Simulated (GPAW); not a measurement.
# TiZn (P4/mmm) in GPAW: single point with PBE

Aim: the single point of TiZn with PBE.

Everything below comes from runs of GPAW 26.7.0. Logs are shortened: lines on timing, memory, paths and dates and some standing lists are left out, and cuts for length are marked. The log counts tension as positive stress, the text compression.

## Step 1: The cell of the first run

The structure is tetragonal, space group P4/mmm (No. 123). The conventional cell has a = 3.124 Å, b = 3.124 Å, c = 3.186 Å, α = 90.00°, β = 90.00°, γ = 90.00°. Around Zn (site symmetry 4/mmm) lie 8 Ti at 2.72 Å and 4 Zn at 3.12 Å. Ti (site symmetry 4/mmm) has 8 Zn at 2.72 Å and 4 Ti at 3.12 Å as nearest neighbours.

The cell comes from a database or a generator and needn't be the stable form of this composition.

## Step 2: Single point, PBE (strain = 0.02)

run.py reads:

```python
from ase.dft.bandgap import bandgap
from ase.io import read, write
from ase.units import GPa
from gpaw import GPAW, PW

atoms = read('TiZn.xyz')

calc = GPAW(mode=PW(600),
            xc='PBE',
            kpts={'size': (9, 9, 9), 'gamma': True},
            occupations={'name': 'fermi-dirac', 'width': 0.05},
            nbands=23,
            convergence={'density': 1e-05, 'energy': 1e-05},
            maxiter=150,
            txt='gpaw.txt')
atoms.calc = calc
energy = atoms.get_potential_energy()
forces = atoms.get_forces()
stress = atoms.get_stress()
calc.write('gs.gpw')
write('result.traj', atoms)
print(f'Energy: {energy:.6f} eV')
print('Forces (eV/A):')
print(forces.round(4))
print('Stress (GPa):', (stress / GPa).round(3))
print('Fermi level:', round(calc.get_fermi_level(), 4), 'eV')
print(f'Gap: {bandgap(calc)[0]:.4f} eV, direct: {bandgap(calc, direct=True)[0]:.4f} eV')
```

TiZn.xyz reads:

```xyz
2
Lattice="3.1237475700 0.0000000000 0.0000000000 0.0000000000 3.1237475700 0.0000000000 0.0000000000 0.0000000000 3.1862225214" Properties=species:S:1:pos:R:3 pbc="T T T"
Zn     0.0000000000      0.0000000000      0.0000000000
Ti     1.5618737850      1.5618737850      1.5931112607
```

Potentials or basis: GPAW PAW data sets (gpaw-data 1.2.1), pw.

Run with:

```console
$ OMP_NUM_THREADS=1 python run.py
```

gpaw.txt:

```text
__  _  _
 | _ |_)|_||  |
 |__||  | ||/\| - 26.7.0

Input parameters:
  mode=PW(ecut=600.0),
  convergence={'density': 1e-05, 'energy': 1e-05},
  kpts=MonkhorstPack(size=(9, 9, 9), gamma=True),
  maxiter=150,
  nbands=23,
  occupations=Occupations(name='fermi-dirac', width=0.05),
  xc=XC(name='PBE')

Diagonalizing LCAO Hamiltonian
Converting LCAO to pw mode
   .-------.
  /|       |
 * |       |
 | |  Ti   |
 | .-------.
 |/       /
 Zn------*

Atoms  # Å, Bohr magnetons
|   | symbol |        x |        y |        z |    initial magnetic moments |
|---|--------|----------|----------|----------|-----------------------------|
| 0 |     Zn | 0.000000 | 0.000000 | 0.000000 | ( 0.0000,  0.0000,  0.0000) |
| 1 |     Ti | 1.561874 | 1.561874 | 1.593111 | ( 0.0000,  0.0000,  0.0000) |

Unit cell  # Å
| periodic |        x |        y |        z |  lengths |    angles |
|----------|----------|----------|----------|----------|-----------|
|      yes | 3.123748 | 0.000000 | 0.000000 | 3.123748 | 90.000000 |
|      yes | 0.000000 | 3.123748 | 0.000000 | 3.123748 | 90.000000 |
|      yes | 0.000000 | 0.000000 | 3.186223 | 3.186223 | 90.000000 |

Number of symmetries: 16
Symmetry operations  # r_c * U_cc + t_c -> r_c
|    | kind |            matrix            |
|----|------|------------------------------|
|  0 |  E   |  1, 0, 0,  0, 1, 0,  0, 0, 1 |
|  1 |  σ   |  1, 0, 0,  0, 1, 0,  0, 0,-1 |
|  2 |  σ   |  1, 0, 0,  0,-1, 0,  0, 0, 1 |
|  3 |  C2  |  1, 0, 0,  0,-1, 0,  0, 0,-1 |
|  4 |  σ   |  0, 1, 0,  1, 0, 0,  0, 0, 1 |
|  5 |  C2  |  0, 1, 0,  1, 0, 0,  0, 0,-1 |
|  6 |  C4  |  0, 1, 0, -1, 0, 0,  0, 0, 1 |
|  7 |  S4  |  0, 1, 0, -1, 0, 0,  0, 0,-1 |
|  8 |  C4  |  0,-1, 0,  1, 0, 0,  0, 0, 1 |
|  9 |  S4  |  0,-1, 0,  1, 0, 0,  0, 0,-1 |
| 10 |  σ   |  0,-1, 0, -1, 0, 0,  0, 0, 1 |
| 11 |  C2  |  0,-1, 0, -1, 0, 0,  0, 0,-1 |
| 12 |  σ   | -1, 0, 0,  0, 1, 0,  0, 0, 1 |
| 13 |  C2  | -1, 0, 0,  0, 1, 0,  0, 0,-1 |
| 14 |  C2  | -1, 0, 0,  0,-1, 0,  0, 0, 1 |
| 15 |  i   | -1, 0, 0,  0,-1, 0,  0, 0,-1 |

BZ-sampling:
  Number of BZ points: 729
  Number of IBZ points: 75

  Monkhorst-Pack size: [9, 9, 9]
  Monkhorst-Pack shift: [0, 0, 0]

K-points  # in reciprocal-cell coordinates
|     |                                coordinates |     weight |
|-----|--------------------------------------------|------------|
|   0 | (  0.00000000,   0.00000000,   0.00000000) | 0.00137174 |
|   1 | (  0.00000000,   0.00000000,   0.11111111) | 0.00274348 |
|   2 | (  0.00000000,   0.00000000,   0.22222222) | 0.00274348 |
|   3 | (  0.00000000,   0.00000000,   0.33333333) | 0.00274348 |
|   4 | (  0.00000000,   0.00000000,   0.44444444) | 0.00274348 |
|   5 | (  0.11111111,   0.00000000,   0.00000000) | 0.00548697 |
|   6 | (  0.11111111,   0.00000000,   0.11111111) | 0.01097394 |
|   7 | (  0.11111111,   0.00000000,   0.22222222) | 0.01097394 |
|   8 | (  0.11111111,   0.00000000,   0.33333333) | 0.01097394 |
|   9 | (  0.11111111,   0.00000000,   0.44444444) | 0.01097394 |
| ... |                                            |            |
|  74 | (  0.44444444,   0.44444444,   0.44444444) | 0.01097394 |

Plane wave coefficients: 1048
Cutoff: 600.0 eV

Spin-components: 1 (collinear spins)
Bands:           23
Projectors:      12
Spin-degeneracy: 2
Datatype:        complex128

Parallelization:
  kpt:    1
  domain: 1
  band:   1

Density:
  Valence electrons: 24.0
  Components: 1
  Grid points: [18 18 18]
  Charge: 0.0  # |e|

Potential:
  Grid points: [18 18 18]

species:
  Zn:
    name:    Zinc
    Z:       30.0
    valence: 12
    core:    18
    charge:  0.0  # [|e|]
    compensation charges:
      type: gauss
      rc: 0.37  # [Å]
      lmax: 2
    cutoffs:
      filter: 2.14  # [Å]
      core: 2.28  # [Å]
    projectors
    | kind |    occ | energy [eV] | rcut [Å] |
    |------|--------|-------------|----------|
    |   4s |  2.000 |      -5.977 |    1.286 |
    |   4p |  0.000 |      -1.117 |    1.270 |
    |   3d | 10.000 |     -10.142 |    1.180 |
    |    s |        |      21.234 |    1.286 |
    |    p |        |      26.095 |    1.270 |
    |    d |        |      17.070 |    1.180 |

    Using partial waves for Zn as LCAO basis

  Ti:
    name:    Titanium
    Z:       22.0
    valence: 12
    core:    10
    charge:  0.0  # [|e|]
    compensation charges:
      type: gauss
      rc: 0.38  # [Å]
      lmax: 2
    cutoffs:
      filter: 2.23  # [Å]
      core: 1.02  # [Å]
    projectors
    | kind |    occ | energy [eV] | rcut [Å] |
    |------|--------|-------------|----------|
    |   3s |  2.000 |     -62.623 |    1.270 |
    |   4s |  2.000 |      -4.466 |    1.270 |
    |   3p |  6.000 |     -38.862 |    1.058 |
    |   4p |  0.000 |      -1.466 |    1.058 |
    |   3d |  2.000 |      -4.258 |    1.058 |
    |    d |        |      22.953 |    1.058 |

    Using partial waves for Ti as LCAO basis

Reference energy: -72085.340935  # eV

eigensolver:
  PPCG
  Converge bands: occupied
  niter=2

density mixing:
  MSR1-Mixer
  Pratt-step length: 0.05
  Maximum mixing coefficient: 0.75
  Old densities: 10
  SVD Regularization: 0.005
  Good broyden scale: 1.0
  Trust region scale: 1.0
  Backstep threshold: 4.0
  History deletion threshold: 6.0
  Fourier metric: weight=20.0, sigma=0.015

occupation numbers:
  Fermi-Dirac:
    width: 0.0500  # eV

poisson solver:
  ecut: 4800.0  # eV

xc functional:
  name: PBE with 2 nearest neighbor stencil

convergence criteria:
- Maximum integral of absolute [dens]ity change: 1e-05 electrons / valence electron
- Maximum [total energy] change in last 3 cyles: 1e-05 eV / valence electron
- Maximum integral of absolute [eigenst]ate change: 4e-08 eV^2 / valence electron
maximum number of iterations: 150

SCF iterations
|iter     | |      energy | eigst |  dens |
|---------|-|-------------|-------|-------|
|iter:   1| |   -8.699803 | -0.00 |       |
|iter:   2| |   -8.561567 | -2.35 | -1.30 |
|iter:   3| |   -8.254217 | -1.54 | -1.35 |
|iter:   4| |   -8.245137 | -2.67 | -1.83 |
|iter:   5| |   -8.246581 | -3.59 | -2.15 |
|iter:   6| |   -8.246913 | -3.61 | -2.48 |
|iter:   7| |   -8.246996 | -4.97 | -3.22 |
|iter:   8| |   -8.247014c| -5.76 | -3.69 |
|iter:   9| |   -8.247016c| -6.82 | -4.36 |
|iter:  10| |   -8.247016c| -7.55c| -4.80 |
|iter:  11| |   -8.247016c| -7.50c| -5.64c|

Converged in 11 steps
Energy contributions relative to reference atoms: (reference = -72085.340935)

Energy contributions:
  Kinetic:           1.135819
  Coulomb:           0.291711
  Zero:             -0.033746
  External:          0.000000
  Xc:               -9.638231
  Entropy:          -0.005138
  Spinorbit:         0.000000
  ----------------------------
  Free energy:      -8.249585
  Extrapolated:     -8.247016

dipole moment: (-6.087647, -6.087647, -6.209400)  # |e|*Ang

Fermi level: 7.912
Eigenvalues  # (at kpt = [0.000, 0.000, 0.000])
| band index |      eig [eV] | occ [0-2] |
|------------|---------------|-----------|
|          0 |       -49.068 |     2.000 |
|        ... |               |           |
|          4 |        -0.516 |     2.000 |
|          5 |         0.566 |     2.000 |
|          6 |         0.570 |     2.000 |
|          7 |         1.036 |     2.000 |
|          8 |         1.036 |     2.000 |
|          9 |         1.055 |     2.000 |
|         10 |         7.351 |     2.000 |
|         11 |         7.360 |     2.000 |
|         12 |        10.030 |     0.000 |
|         13 |        10.030 |     0.000 |
|         14 |        10.102 |     0.000 |
|         15 |        13.809 |     0.000 |
|         16 |        14.386 |     0.000 |
|         17 |        14.386 |     0.000 |
|         18 |        20.057 |     0.000 |
|         19 |        20.344 |     0.000 |
|        ... |               |           |
|         22 |        27.458 |     0.000 |

Gap: 0.096 eV
Transition (v -> c):
  (s=0, k=60, n=11, [0.44, 0.22, 0.00]) -> (s=0, k=54, n=12, [0.44, 0.00, 0.44])
Direct/indirect transitions are different
Direct gap: 0.326 eV
Transition at: (s=0, k=24, n=11, [0.22, 0.11, 0.44])

Forces  # eV/Ang
|       x |        y |       z |
|---------|----------|---------|
| 0.00000 | -0.00000 | 0.00000 |  # Zn   0
| 0.00000 |  0.00000 | 0.00000 |  # Ti   1

Stress tensor  # eV/Ang^3
|        x |        y |        z |
|----------|----------|----------|
| 0.000174 | 0.000000 | 0.000000 |
| 0.000000 | 0.000174 | 0.000000 |
| 0.000000 | 0.000000 | 0.004341 |

# Writing to gs.gpw (mode='')
```

Wall time 19 s (1 thread of Intel Xeon 6975P-C (Granite Rapids), shared host); peak memory 0.17 GiB.

What came out:

```yaml
Free_energy: -8.2496 eV
Pressure: -0.3 GPa
Band_gap_on_the_k_mesh: 0.10 eV, indirect (least direct gap 0.33 eV)
```

Caveat: the density grid can change from cell to cell, which puts small steps into energies and stress; an odd mesh through Γ misses points on the zone boundary, where band edges often lie.
